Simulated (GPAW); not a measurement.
Crystal: NiH.

```
Ni H
1.0
     0.00000    1.83867    1.83867
     1.83867    0.00000    1.83867
     1.83867    1.83867    0.00000
Ni H
1 1
Direct
  0.00000 0.00000 0.00000
  0.50000 0.50000 0.50000
```

The cell comes from a database or a generator and needn't be the stable form of this composition.

```yaml
Program: GPAW 26.7.0
Task: single point
Functional: PBE
Potentials_or_basis: GPAW PAW data sets (gpaw-data 1.2.1)
Cutoff: 600 eV
Basis: pw
k_mesh: 12 × 12 × 12
Occupations: fermi-dirac, width 0.05 eV
Spin: collinear spin, ferromagnetic start
Starting_moments: "[1.0, 0.0] μB"
```

On this cell: pressure 10.9 GPa; largest force zero by symmetry; net moment 0.00 μB per cell; band gap on the k mesh none (metal or under the smearing width).

The same run follows on a disturbed copy (atoms moved at random, drawn with an rms of 0.05 Å):

```
Ni H
1.0
     0.00000    1.83867    1.83867
     1.83867    0.00000    1.83867
     1.83867    1.83867    0.00000
Ni H
1 1
Cartesian
  0.0216 -0.0497 0.0373
  1.8192 1.8252 1.8524
```

**Question.** What changes?

**Answer.** The energy (extrapolated to zero smearing) moves by +1.3 meV/atom; pressure 11.1 GPa; largest force 0.085 eV/Å; net moment 0.00 μB per cell; band gap on the k mesh none (metal or under the smearing width).

Forces in eV/Å, atoms in the order of the input:
```
Ni  -0.059  0.052 -0.033
H    0.059 -0.052  0.033
```

Stress tensor (GPa, compression positive):
```
11.17  0.02 -0.01
 0.02 11.10  0.01
-0.01  0.01 10.96
```

Caveats: the stock nickel data set gives pressures a few GPa off other programs.

Time and hardware: of two timed runs behind this (PBE single point; inputs of 2 atoms), the shorter needed 15 s of wall time and the longer 2.7 min, on one thread of Intel Xeon 6975P-C (Granite Rapids). The hosts were shared, so the times are rough.
